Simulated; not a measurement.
input.yaml

```yaml
crystal:
  lattice:
    - [3.8396213017, 0.0, 0.0]
    - [-1.9198106509, 3.3252095882, 0.0]
    - [0.0, 0.0, 6.3513925984]
  atoms:
    - { symbol: Si, position: [0.3333333333, 0.6666666667, 0.0630332895] }
    - { symbol: Si, position: [0.6666666667, 0.3333333333, 0.5630332895] }
    - { symbol: Si, position: [0.3333333333, 0.6666666667, 0.4369667105] }
    - { symbol: Si, position: [0.6666666667, 0.3333333333, 0.9369667105] }
basis:
  ecutwfc: 420
kpoints:
  mp_grid: { grid: [12, 12, 6] }
hamiltonian:
  xc: lda
scf:
  occupations: { method: gaussian, width: 0.02 }
output:
  forces: true
  stress: true
  eigenvalues: true
relax:
  adjacent_minimum: "off"
  f_tol: 0.01
  max_steps: 30
  cell: { stress_tol: 0.1, fix: [volume] }
```

Launched with
```bash
dft run input.yaml --threads 1 --pin off --max-ram 2560MiB --backend cpu --events-out ev --progress --plain --runs-dir out
```

Computed with DFT LDA, scalar-relativistic, plane waves, PAW.

Part of what the program printed, abridged:

```
Pseudopotentials: kind: paw
Pseudopotential: Si, paw, valence charge 4, recommended cutoff 420 eV (normal)
Functional definition: SPW92
Crystal: 4 atoms, lattice volume = 81.092 Å³
Basis set: ecut = 420 eV, 1605 PW (Γ)
Bands: 12, of which v1, the nominal top of the filled ones, is band 8 counted from 1 (7 counted from 0)
Symmetry: 24 space group operations
Space group: P63/mmc (ITA 194), of the structure as read, at distance tolerance 4.3e-5 Å
k-points: 76 of 864
Initial density: superposition of atomic densities (neutral atoms: chi_scale 0, normalization atom), corrected by the library's trained network
Initial wavefunctions: pseudopotential atomic-orbital guess
Functional: x = slater, c = lda
SCF iter   1: F=—  HF=-2434.535000 eV  |F-HF|=—  |Δ(HF+E_count)|=         —  Δρ=3.97e-3  dr2=7.69e-3  ethr=1.77e-3  ⟨swp⟩=6.6  Hψ=6733  notcnv=0
SCF iter   2: F=—  HF=-2434.534036 eV  |F-HF|=—  |Δ(HF+E_count)|=   9.64e-4  Δρ=1.85e-3  dr2=1.59e-3  ethr=4.81e-5  ⟨swp⟩=2.3  Hψ=1944  notcnv=0
SCF iter   3: F=—  HF=-2434.533788 eV  |F-HF|=—  |Δ(HF+E_count)|=   2.49e-4  Δρ=8.88e-5  dr2=3.99e-6  ethr=9.93e-6  ⟨swp⟩=1.1  Hψ=982  notcnv=0
SCF iter   4: F=—  HF=-2434.533787 eV  |F-HF|=—  |Δ(HF+E_count)|=   8.99e-8  Δρ=1.82e-5  dr2=1.90e-7  ethr=2.50e-8  ⟨swp⟩=2.1  Hψ=1520  notcnv=0
SCF iter   5: F=-2434.533787 eV  HF=-2434.533787 eV  |F-HF|=1.41e-9  |Δ(HF+E_count)|=   4.61e-8  Δρ=5.41e-6  dr2=1.02e-8  ethr=1.19e-9  ⟨swp⟩=2.6  Hψ=1497  notcnv=0
SCF iter   6: F=-2434.533787 eV  HF=-2434.533787 eV  |F-HF|=1.24e-10  |Δ(HF+E_count)|=   1.97e-9  Δρ=3.99e-7  dr2=2.02e-10  ethr=6.40e-11  ⟨swp⟩=1.8  Hψ=2925  notcnv=0
SCF 1 converged in 6 iterations: F = -2434.533787 eV  dr2 = 2.02e-10
relax step   1: F+E_penalty+E_count = -2434.53378739 eV  Δ(F+E_penalty+E_count) = +0.000e0 eV  max|allowed force component| = 1.206e-2 eV/Å  Δτ_max = 0.0000 Å  P = -2.672 GPa  Ω = 81.092 Å³  fix = [volume]  reactions: volume -2.672 GPa (6 SCF iters, dr2 threshold 1.00e-7 eV, accepted)
Initial density: handed on by an earlier stage of this run
Initial wavefunctions: those handed on with the density
SCF iter   1: F=—  HF=-2434.533799 eV  |F-HF|=—  |Δ(HF+E_count)|=         —  Δρ=7.17e-5  dr2=5.35e-6  ethr=2.58e-8  ⟨swp⟩=2.4  Hψ=6985  notcnv=0
SCF iter   2: F=—  HF=-2434.533797 eV  |F-HF|=—  |Δ(HF+E_count)|=   1.75e-6  Δρ=2.80e-5  dr2=4.85e-7  ethr=2.58e-8  ⟨swp⟩=2.3  Hψ=1410  notcnv=0
SCF iter   3: F=—  HF=-2434.533797 eV  |F-HF|=—  |Δ(HF+E_count)|=   6.08e-8  Δρ=6.71e-6  dr2=1.93e-8  ethr=3.03e-9  ⟨swp⟩=2.0  Hψ=1497  notcnv=0
SCF iter   4: F=-2434.533797 eV  HF=-2434.533797 eV  |F-HF|=7.28e-12  |Δ(HF+E_count)|=   2.16e-9  Δρ=2.63e-7  dr2=2.84e-11  ethr=5.68e-11  ⟨swp⟩=4.3  Hψ=3278  notcnv=0
SCF 2 converged in 4 iterations: F = -2434.533797 eV  dr2 = 2.84e-11
relax step   2: F+E_penalty+E_count = -2434.53379729 eV  Δ(F+E_penalty+E_count) = -9.897e-6 eV  max|allowed force component| = 1.934e-3 eV/Å  Δτ_max = 0.0009 Å  P = -2.668 GPa  Ω = 81.092 Å³  energy of the carried Pulay correction = +2.951e-16 eV  fix = [volume]  reactions: volume -2.668 GPa (4 SCF iters, dr2 threshold 9.08e-9 eV, accepted)
Initial wavefunctions: pseudopotential atomic-orbital guess (no wavefunctions were taken with the density)
SCF iter   1: F=—  HF=-2434.533798 eV  |F-HF|=—  |Δ(HF+E_count)|=         —  Δρ=7.20e-7  dr2=7.38e-11  ethr=6.07e-8  ⟨swp⟩=3.0  Hψ=9532  notcnv=0
SCF iter   2: F=—  HF=-2434.533797 eV  |F-HF|=—  |Δ(HF+E_count)|=   6.52e-7  Δρ=3.65e-7  dr2=2.22e-11  ethr=1.00e-12  ⟨swp⟩=7.3  Hψ=5005  notcnv=0
SCF iter   3: F=-2434.533797 eV  HF=-2434.533797 eV  |F-HF|=9.09e-12  |Δ(HF+E_count)|=  2.91e-11  Δρ=1.67e-7  dr2=3.45e-12  ethr=1.00e-12  ⟨swp⟩=2.0  Hψ=2736  notcnv=0
SCF 3 converged in 3 iterations: F = -2434.533797 eV  dr2 = 3.45e-12
SCF converged after 3 iterations
Free energy (F): -2434.533797 eV
Harris-Foulkes:  -2434.533797 eV  (|F-HF|=9.09e-12)
Internal energy: -2434.533797 eV  (E = F + TS)
E sigma→0 (E₀):  -2434.533797 eV
Fermi energy:    6.330016 eV
--- Per-component energies (eV) ---
  E_band       = 14.119319
  E_kinetic    = 161.060963
  E_local      = -116.369010  (includes V_loc(G=0)·N_el)
  E_nonlocal   = 107.700407
  E_hartree    = 30.615309
  E_xc         = -218.841213
  E_vxc        = -188.047976  (∫ρ·V_xc dr)
  E_paw        = -1944.491653  (= ΣΔE_a)
  E_vpaw       = -11.455698  (= ΣTr[D̂ρ^β])
  E_aug_tail   = 0.000023  (compensation charges beyond the density's cutoff)
  E_ewald      = -454.545946
  E_core_change = 0.337323  (= ΣΔE_core)
  E_smearing   =  0.000000  (= −TS)
--- Forces (eV/Å), atoms counted from 1 ---
  atom   1  Si     0.00000000     0.00000000     0.00191915
  atom   2  Si     0.00000000     0.00000000     0.00191915
  atom   3  Si     0.00000000     0.00000000    -0.00191915
  atom   4  Si     0.00000000     0.00000000    -0.00191915
--- Stress (GPa, compression-positive) ---
       -2.692530       0.000000       0.000000
        0.000000      -2.692530       0.000000
        0.000000       0.000000      -2.620087
  P = ⅓ Tr σ = -2.6684 GPa (-26.684 kbar)
--- Band table (eV; the first three rows and the last of 76) ---
  k-point 0: bands = ["-5.9735", "-3.7062", "-1.0243", "4.6646", "4.6646", "5.8318", "6.1648", "6.1648", "7.0643", "8.1394", "8.1394", "8.4295"]
  k-point 1: bands = ["-5.8843", "-4.0265", "-0.5363", "4.7336", "4.7336", "4.9593", "5.9999", "5.9999", "7.1553", "8.2886", "8.2886", "8.7591"]
  k-point 2: bands = ["-5.6197", "-4.6279", "0.5635", "3.4546", "4.9349", "4.9349", "5.6360", "5.6360", "7.4232", "8.3714", "8.6459", "8.6459"]
  k-point 75: bands = ["-2.5539", "-2.5539", "-1.2310", "-1.2310", "1.6995", "1.6995", "4.1978", "4.1978", "7.6498", "7.6498", "9.6896", "9.6896"]
--- Relaxed structure (2 steps of the walk, 2 accepted, 1 SCFs on fresh bases) ---
  F+E_penalty+E_count = -2434.53379745 eV   max|allowed force component| = 1.919e-3 eV/Å   (the final SCF, on the basis selected at the relaxed cell)
  cell:  # Å, volume = 81.0917 Å³
    - [3.84080763, 0.0, 0.0]
    - [-1.92040381, 3.32623698, 0.0]
    - [0.0, 0.0, 6.34746960]
  atoms:
    - { symbol: Si, position: [0.33333333, 0.66666666, 0.06288969] }
    - { symbol: Si, position: [0.66666666, 0.33333333, 0.56288969] }
    - { symbol: Si, position: [0.33333333, 0.66666666, 0.43711030] }
    - { symbol: Si, position: [0.66666666, 0.33333333, 0.93711030] }
```

The relaxation met its thresholds.

The run took 27 s on 1 thread of Intel(R) Xeon(R) Processor @ 2.50GHz (Skylake/Cascade Lake) (shared host), peak memory 0.38 GiB.